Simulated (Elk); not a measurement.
## Ti: equation of state with LDA

The system is Ti.

```xyz
3
Lattice="4.5674 0.0000 0.0000 -2.2837 3.9555 0.0000 0.0000 0.0000 2.8262" Properties=species:S:1:pos:R:3 pbc="T T T"
Ti    2.2837    1.3185    1.4131
Ti    0.0000    2.6370    1.4131
Ti    0.0000    0.0000    0.0000
```

This isn't the form of Ti at room conditions, which is hcp.

```json
{"Program": "Elk 11.2.3 (patched build)", "Task": "equation of state", "Functional": "LDA", "Potentials or basis": "APW+lo converged", "rgkmax": "10", "k mesh": "7 × 7 × 9", "Occupations": "fermi-dirac, width 0.05 eV", "Spin": "no spin polarisation"}
```

- Equilibrium volume: 15.85 Å³/atom (rough: see the caveat)
- Bulk modulus at fixed shape and positions: 129 GPa (rough)

Energy against volume, from the lowest point:
```
volume (Å³/atom)  energy (meV/atom)
          15.999               0.00
          16.339               5.20
          16.679              15.51
          17.020              30.42
          17.360              49.52
          17.701              72.42
          18.041              98.74
```

All runs of the series together: 6.8 min on 4 threads of Arm Neoverse V1, on a shared host.

Caveat: the minimum lies near or beyond the end of the volumes run; the cell was scaled at fixed shape and fractional positions, which overstates the stiffness of a crystal with free parameters, most of all of layers and chains.
